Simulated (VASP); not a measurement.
# NiO2: single point with LDA+U

NiO2:

```xyz
3
Lattice="2.4377 -1.4070 0.0000 2.4377 1.4070 0.0000 -1.6073 0.0000 4.5253" Properties=species:S:1:pos:R:3 pbc="T T T"
Ni    0.0000    0.0000    0.0000
O     3.2268    0.0000    1.0453
O     0.0413    0.0000    3.4800
```

| Property | Result |
| --- | --- |
| Program | VASP 6.6.1 |
| Task | single point |
| Functional | LDA |
| Potentials or basis | VASP PAW LDA potentials, release 64 (Ni, O) |
| Cutoff | 520 eV |
| k mesh | 8 × 8 × 4 |
| Occupations | gaussian, width 0.05 eV |
| Spin | collinear spin, zero start |
| Starting moments | [-0.0, 0.0, 0.0] μB |
| Hubbard terms | Ni d U = 4.0 eV, J = 0.7 eV |
| Dipole correction | no |
| LDAUTYPE | 1 |
| Hund's J | 0.7 |
| Further INCAR settings | ALGO = Normal; EDIFF = 1e-06; NBANDS = 22 |

```json
{
  "Pressure": "-26.5 GPa",
  "Largest force": "2.524 eV/Å",
  "Band gap on the k mesh": "0.92 eV, indirect (least direct gap 1.11 eV)",
  "Net moment": "0.00 μB per cell",
  "Valence electrons inside the program's atomic spheres": "Ni 9.39; O 4.82"
}
```

Forces on the atoms (eV/Å):
```
Ni   0.000  0.000  0.000
O    0.208  0.000 -2.515
O   -0.208  0.000  2.515
```

Stress tensor (GPa, compression positive):
```
-26.23   0.00   2.22
  0.00 -25.24   0.00
  2.22   0.00 -28.15
```

Levels at points of the mesh, in eV from the valence-band top:
Spin up:
```csv
k point,band 7,band 8,band 9,band 10,band 11,band 12,band 13,band 14,band 15,band 16
"(0.00, 0.00, 0.00)",-2.53,-1.07,-0.43,-0.36,-0.03,2.08,2.20,7.64,11.20,15.52
"(0.50, 0.00, 0.00)",-2.24,-2.07,-1.73,-1.64,-1.31,1.52,1.96,12.49,13.08,15.08
"(0.50, 0.50, 0.00)",-2.25,-1.99,-1.87,-1.48,-1.24,1.92,2.22,11.53,12.15,15.12
"(0.00, 0.00, 0.50)",-2.52,-1.83,-0.55,-0.54,-0.45,2.13,2.27,9.39,10.42,15.77
"(0.50, 0.00, 0.50)",-2.24,-2.07,-1.86,-1.53,-1.28,1.96,2.12,11.59,12.14,15.21
"(0.50, 0.50, 0.50)",-2.25,-2.01,-1.68,-1.52,-1.28,1.45,2.06,12.53,13.02,14.78
```
Spin down:
```tsv
k point	band 9	band 10	band 11	band 12	band 13	band 14
(0.00, 0.00, 0.00)	-0.43	-0.36	-0.03	2.08	2.20	7.64
(0.50, 0.00, 0.00)	-1.73	-1.64	-1.31	1.52	1.96	12.49
(0.50, 0.50, 0.00)	-1.87	-1.48	-1.24	1.92	2.22	11.53
(0.00, 0.00, 0.50)	-0.55	-0.54	-0.45	2.13	2.27	9.39
(0.50, 0.00, 0.50)	-1.86	-1.53	-1.28	1.96	2.12	11.59
(0.50, 0.50, 0.50)	-1.68	-1.52	-1.28	1.45	2.06	12.53
```

Eigenvalues of the final occupation matrices:
```tsv
site	spin	trace	eigenvalues
site 1 d	1	4.14	0.60 0.60 0.98 0.98 0.98
site 1 d	2	4.14	0.60 0.60 0.98 0.98 0.98
```

It took 99 s on 1 thread of Intel(R) Xeon(R) Platinum 8488C (Sapphire Rapids), with other jobs on the host, peak memory 0.2 GiB.

Caveat: forces of over 1 eV/Å show positions far from the minimum, so gaps and moduli don't describe the material at rest. The state reached can hang on the start; a lower one may exist.
